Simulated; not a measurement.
Crystal: Mo2C.

```
Mo C
1.0
     3.05605    0.00000    0.00000
    -1.52802    2.64662    0.00000
     0.00000    0.00000    4.63896
Mo C
2 1
Direct
  0.66667 0.33333 0.75023
  0.33333 0.66667 0.24977
  0.00000 0.00000 0.50000
```

The cell comes from a database or a generator and needn't be the stable form of this composition.

| Quantity | Value |
| --- | --- |
| Program | unnamed code |
| Task | single point |
| Functional | PBEsol |
| Potentials or basis | all-electron LAPW, scalar-relativistic |
| Cutoff | 328 eV (chosen from the basis error) |
| Basis error allowed | 0.001 eV/atom |
| k mesh | 10 × 10 × 6 |
| Occupations | fermi-dirac, width 0.05 eV |
| Spin | no spin polarisation |

On this cell: pressure -5.8 GPa; largest force 0.124 eV/Å; band gap on the k mesh none (metal or under the smearing width).

The same run follows on a disturbed copy (atoms moved at random, drawn with an rms of 0.05 Å):

```
Mo C
1.0
     3.05605    0.00000    0.00000
    -1.52802    2.64662    0.00000
     0.00000    0.00000    4.63896
Mo C
2 1
Cartesian
  1.5315 0.8620 3.5212
  -0.0107 1.7846 1.1415
  0.0109 0.0349 2.3217
```

Task: What does the disturbed cell give?

Result: The energy (extrapolated to zero smearing) moves by +15.0 meV/atom; pressure -7.8 GPa; largest force 1.071 eV/Å; band gap on the k mesh none (metal or under the smearing width).

Forces in eV/Å, atoms in the order of the input:
```
Mo   0.030  0.427 -0.982
Mo   0.173  0.019  0.860
C   -0.202 -0.446  0.122
```

Stress tensor (GPa, compression positive):
```
-8.43 -0.16 -0.41
-0.16 -9.09  1.11
-0.41  1.11 -5.99
```

Time and hardware: of two timed runs behind this (PBEsol single point; inputs of 3 atoms), the shorter needed 24 s of wall time and the longer 3.3 min, on 2 threads of Arm Neoverse V1. Launch command: `dft run input.yaml --threads 2 --pin off --max-ram 8192MiB --backend cpu --events-out ev --progress --plain --runs-dir out`. The hosts were shared, so the times are rough. The program was a development build.
